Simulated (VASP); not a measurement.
# BaO (P6_3/mmc) in VASP: single point with PBEsol

Aim: the single point of BaO with PBEsol.

Everything below comes from runs of VASP 6.6.1. Logs are shortened: lines on timing, memory, paths and dates and some standing lists are left out, and cuts for length are marked.

### 1 The crystal as given

The structure is hexagonal, space group P6_3/mmc (No. 194). Conventional cell: a = 3.783 Å, b = 3.783 Å, c = 6.583 Å, α = 90.00°, β = 90.00°, γ = 120.00°. Around Ba (site symmetry -6m2) lie 6 O at 2.73 Å. O (site symmetry -3m) is surrounded by 6 Ba at 2.73 Å.

The cell comes from a database or a generator and needn't be the stable form of this composition.

### 2 Single point, PBEsol, non-collinear spin, zero start, spin-orbit coupling

File INCAR:

```
SYSTEM = BaO
  PREC = Accurate
  ENCUT = 520
  EDIFF = 1E-6
  ISMEAR = 0
  SIGMA = 0.02
  LREAL = .FALSE.
  LASPH = .TRUE.
  NELM = 100
  ALGO = Normal
  ISIF = 2
  LWAVE = .FALSE.
  LCHARG = .TRUE.
  LNONCOLLINEAR = .TRUE.
  MAGMOM = 0 0 0 0 0 0 0 0 0 0 0 0
  LORBIT = 11
  LSORBIT = .TRUE.
  GGA_COMPAT = .FALSE.
  GGA = PS
  LVHAR = .TRUE.
  NBANDS = 46
```

File KPOINTS:

```
Automatic mesh
0
G
  9 9 4
  0 0 0
```

File POSCAR:

```
BaO
1.0
    3.7825600000      0.0000000000      0.0000000000
   -1.8912800000      3.2757900000      0.0000000000
    0.0000000000      0.0000000000      6.5830600000
Ba O
2 2
Direct
    0.3333300000      0.6666700000      0.2500000000
    0.6666700000      0.3333300000      0.7500000000
    0.0000000000      0.0000000000      0.5000000000
    0.0000000000      0.0000000000      0.0000000000
```

Potentials or basis: VASP PAW PBE potentials, release 64 (Ba_sv, O).

Run with:

```
$ cat potpaw_PBE.64/Ba_sv/POTCAR potpaw_PBE.64/O/POTCAR > POTCAR
$ mpirun -np 1 vasp_ncl > vasp.out
```

OUTCAR:

```text
SYSTEM = BaO
   PREC = Accurate
   ENCUT = 520
   EDIFF = 1E-6
   ISMEAR = 0
   LREAL = .FALSE.
   LASPH = .TRUE.
   NELM = 100
   ISIF = 2
   LNONCOLLINEAR = .TRUE.
   LORBIT = 11
   LSORBIT = .TRUE.
   GGA = PS

 ion  position               nearest neighbor table
   1  0.333  0.667  0.250-   3 2.73   4 2.73   3 2.73   4 2.73   3 2.73   4 2.73   2 3.95   2 3.95
                             2 3.95   2 3.95   2 3.95   2 3.95
   2  0.667  0.333  0.750-   3 2.73   4 2.73   3 2.73   4 2.73   3 2.73   4 2.73   1 3.95   1 3.95
                             1 3.95   1 3.95   1 3.95   1 3.95
   3  0.000  0.000  0.500-   1 2.73   2 2.73   1 2.73   2 2.73   2 2.73   1 2.73
   4  0.000  0.000  0.000-   1 2.73   2 2.73   1 2.73   2 2.73   2 2.73   1 2.73

  LATTYP: Found a hexagonal cell.
 ALAT       =     3.7825600000
 C/A-ratio  =     1.7403716002

  Lattice vectors:

 A1 = (   3.7825600000,   0.0000000000,   0.0000000000)
 A2 = (  -1.8912800000,   3.2757900000,   0.0000000000)
 A3 = (   0.0000000000,   0.0000000000,   6.5830600000)

Analysis of symmetry for initial positions (statically):
=====================================================================
 Subroutine PRICEL returns:
 Original cell was already a primitive cell.

 Routine SETGRP: Setting up the symmetry group for a
 hexagonal supercell.

 Subroutine GETGRP returns: Found  8 space group operations
 (whereof  4 operations were pure point group operations)
 out of a pool of 24 trial point group operations.

The static configuration has the point symmetry C_2h.
 The point group associated with its full space group is D_2h.

Analysis of symmetry for dynamics (positions and initial velocities):
=====================================================================
 Subroutine PRICEL returns:
 Original cell was already a primitive cell.

 Routine SETGRP: Setting up the symmetry group for a
 hexagonal supercell.

 Subroutine GETGRP returns: Found  8 space group operations
 (whereof  4 operations were pure point group operations)
 out of a pool of 24 trial point group operations.

The dynamic configuration has the point symmetry C_2h.
 The point group associated with its full space group is D_2h.

Analysis of structural, dynamic, and magnetic symmetry:
=====================================================================
 Subroutine PRICEL returns:
 Original cell was already a primitive cell.

 Routine SETGRP: Setting up the symmetry group for a
 hexagonal supercell.

 Subroutine GETGRP returns: Found  8 space group operations
 (whereof  4 operations were pure point group operations)
 out of a pool of 24 trial point group operations.

The overall configuration has the point symmetry C_2h.
 The point group associated with its full space group is D_2h.

 Subroutine INISYM returns: Found  8 space group operations
 (whereof  4 operations are pure point group operations),
 and found     1 'primitive' translations

----------------------------------------------------------------------------------------

                                     Primitive cell

  volume of cell :      81.5699

  direct lattice vectors                    reciprocal lattice vectors
     3.782560000  0.000000000  0.000000000     0.264371219  0.152634937  0.000000000
    -1.891280000  3.275790000  0.000000000     0.000000000  0.305269874  0.000000000
     0.000000000  0.000000000  6.583060000     0.000000000  0.000000000  0.151905041

  length of vectors
     3.782560000  3.782557357  6.583060000     0.305269661  0.305269874  0.151905041

  position of ions in fractional coordinates (direct lattice)
     0.333330000  0.666670000  0.250000000
     0.666670000  0.333330000  0.750000000
     0.000000000  0.000000000  0.500000000
     0.000000000  0.000000000  0.000000000

  ion indices of the primitive-cell ions
   primitive index   ion index
                 1           1
                 2           2
[... 96 lines left out ...]
  Fermi-wavevector in a.u.,A,eV,Ry     =   1.198436  2.264716 19.541359  1.436249
  Thomas-Fermi vector in A             =   2.334325
   LORBIT       =     11    0 simple, 1 ext, 2 COOP (PROOUT), +10 PAW based schemes
   GGA     = PS    functional components
   LHFCALC =     F    Hartree Fock is set to
   AEXX    =    0.0000 exact exchange contribution
   IVDW    =     0    specifies the selected vdW correction
   LEPSILON=     F    determine dielectric tensor
   LRPA    =     F    only Hartree local field effects (RPA)
 Gauss-broadening in eV      SIGMA  =   0.02
  energy-cutoff  :      520.00
  volume of cell :       81.57
 maximum number of plane-waves:      4424
   NGX = 15   NGY = 15   NGZ = 25

 number of electron      32.0000000 magnetization       0.0000000      0.0000000      0.0000000

 number of electron      32.0000007 magnetization      -0.0000000      0.0000000     -0.0000000

 number of electron      32.0000007 magnetization       0.0000000      0.0000000     -0.0000000

 number of electron      32.0000007 magnetization      -0.0000000     -0.0000000     -0.0000000

 Free energy of the ion-electron system (eV)
  ---------------------------------------------------
  ext. energy  EPLUGINS =         0.00000000
  ---------------------------------------------------
  free energy    TOTEN  =       -25.16270614 eV

  energy without entropy =      -25.16270614  energy(sigma->0) =      -25.16270614

 E-fermi :   2.1689     XC(G=0): -10.0561

 val. band max:        2.0142231706   @ k =   0.0000   0.0000   0.0000
 cond. band min:       4.3466349835   @ k =  -0.4444   0.4444   0.0000
 fundamental gap:      2.3324118129
 Fermi energy:         2.1689345401

 k-point     1 :       0.0000    0.0000    0.0000
  band No.  band energies     occupation
      1     -23.9244      1.00000
      2     -23.9244      1.00000
      3     -23.6701      1.00000
      4     -23.6701      1.00000
      5     -13.8977      1.00000
      6     -13.8977      1.00000
[... 1117 lines left out ...]
     43       9.3598      0.00000
     44       9.3598      0.00000

 [... further k-points ...]

 [bands above 44 left out]

------------------------ aborting loop because EDIFF is reached ----------------------------------------

  FORCE on cell =-STRESS in cart. coord.  units (eV):
  Direction    XX          YY          ZZ          XY          YZ          ZX
  --------------------------------------------------------------------------------------
  -------------------------------------------------------------------------------------
  Total        0.0017328      0.0017241      0.0081438     -0.0000075     -0.0000000      0.0000000
  in kB        0.0340349      0.0338642      0.1599594     -0.0001477     -0.0000000      0.0000000
  external PRESSURE =       0.0759528 kB  Pullay stress =       0.0000000 kB

 VOLUME and BASIS-vectors are now :
 -----------------------------------------------------------------------------
  energy-cutoff  :      520.00
  volume of cell :       81.57
      direct lattice vectors                 reciprocal lattice vectors
     3.782560000  0.000000000  0.000000000     0.264371219  0.152634937  0.000000000
    -1.891280000  3.275790000  0.000000000     0.000000000  0.305269874  0.000000000
     0.000000000  0.000000000  6.583060000     0.000000000  0.000000000  0.151905041

 POSITION                                       TOTAL-FORCE (eV/Angst)
 -----------------------------------------------------------------------------------
     -0.00002      2.18387      1.64576         0.000066     -0.000038     -0.000000
      1.89130      1.09192      4.93729        -0.000066      0.000038     -0.000000
      0.00000      0.00000      3.29153         0.000000      0.000000      0.000000
      0.00000      0.00000      0.00000         0.000000      0.000000      0.000000
 -----------------------------------------------------------------------------------
    total drift:                                0.000000      0.000000      0.000000

  FREE ENERGIE OF THE ION-ELECTRON SYSTEM (eV)
  ---------------------------------------------------
  free  energy   TOTEN  =       -25.1627061396 eV

  energy  without entropy=      -25.1627061396  energy(sigma->0) =      -25.16270614

 Spin-Orbit-Coupling matrix elements

 Ion:    1  E_soc:     -0.3977404
 l=   1
     0.0000000    -0.0658501    -0.0664759
    -0.0658501     0.0000000    -0.0658501
    -0.0664759    -0.0658501     0.0000000
 l=   2
     0.0000000    -0.0000434     0.0000000    -0.0000434    -0.0002104
    -0.0000434     0.0000000    -0.0001264    -0.0000571    -0.0000434
     0.0000000    -0.0001264     0.0000000    -0.0001264     0.0000000
    -0.0000434    -0.0000571    -0.0001264     0.0000000    -0.0000434
    -0.0002104    -0.0000434     0.0000000    -0.0000434     0.0000000
 l=   3
     0.0000000     0.0000000     0.0000000     0.0000000     0.0000000     0.0000000     0.0000000
     0.0000000     0.0000000     0.0000000     0.0000000     0.0000000     0.0000000     0.0000000
     0.0000000     0.0000000     0.0000000     0.0000000     0.0000000     0.0000000     0.0000000
     0.0000000     0.0000000     0.0000000     0.0000000     0.0000000     0.0000000     0.0000000
[... 49 lines left out ...]
 l=   2
     0.0000000     0.0000000     0.0000000     0.0000000     0.0000000
     0.0000000     0.0000000     0.0000000     0.0000000     0.0000000
     0.0000000     0.0000000     0.0000000     0.0000000     0.0000000
     0.0000000     0.0000000     0.0000000     0.0000000     0.0000000
     0.0000000     0.0000000     0.0000000     0.0000000     0.0000000
 l=   3
     0.0000000     0.0000000     0.0000000     0.0000000     0.0000000     0.0000000     0.0000000
     0.0000000     0.0000000     0.0000000     0.0000000     0.0000000     0.0000000     0.0000000
     0.0000000     0.0000000     0.0000000     0.0000000     0.0000000     0.0000000     0.0000000
     0.0000000     0.0000000     0.0000000     0.0000000     0.0000000     0.0000000     0.0000000
     0.0000000     0.0000000     0.0000000     0.0000000     0.0000000     0.0000000     0.0000000
     0.0000000     0.0000000     0.0000000     0.0000000     0.0000000     0.0000000     0.0000000
     0.0000000     0.0000000     0.0000000     0.0000000     0.0000000     0.0000000     0.0000000

 total charge

# of ion       s       p       d       tot
------------------------------------------
    1        2.015   5.590   0.394   7.998
    2        2.015   5.590   0.394   7.998
    3        1.555   3.367   0.000   4.922
    4        1.555   3.367   0.000   4.922
--------------------------------------------------
tot          7.140  17.913   0.787  25.840

 magnetization (x)

# of ion       s       p       d       tot
------------------------------------------
    1        0.000   0.000   0.000   0.000
    2        0.000   0.000   0.000   0.000
    3        0.000   0.000   0.000   0.000
    4       -0.000  -0.000   0.000  -0.000
--------------------------------------------------
tot          0.000   0.000   0.000   0.000

 magnetization (y)

# of ion       s       p       d       tot
------------------------------------------
    1        0.000   0.000   0.000   0.000
    2        0.000   0.000   0.000   0.000
    3        0.000   0.000   0.000   0.000
    4       -0.000  -0.000   0.000  -0.000
--------------------------------------------------
tot         -0.000   0.000   0.000  -0.000

 magnetization (z)

# of ion       s       p       d       tot
------------------------------------------
    1        0.000   0.000   0.000   0.000
    2        0.000   0.000   0.000   0.000
    3        0.000   0.000   0.000   0.000
    4        0.000   0.000   0.000   0.000
--------------------------------------------------
tot          0.000   0.000   0.000   0.000
```

It took 5.1 min on 1 thread of Intel Xeon 6975P-C (Granite Rapids), shared host; peak memory 0.6 GiB.

What came out:

| Quantity | Value |
| --- | --- |
| Free energy | -25.1627 eV |
| Pressure | 0.0 GPa |
| Net moment | 0.00 μB per cell |
| Valence electrons inside the program's atomic spheres | Ba 8.00; O 4.92 |

Moments on the atoms (μB; x, y, z):
```
Ba  0.00 0.00 0.00
Ba  0.00 0.00 0.00
O   0.00 0.00 0.00
O   0.00 0.00 0.00
```

Caveat: the PAW data sets were made with another functional, which shifts forces and pressure a little.
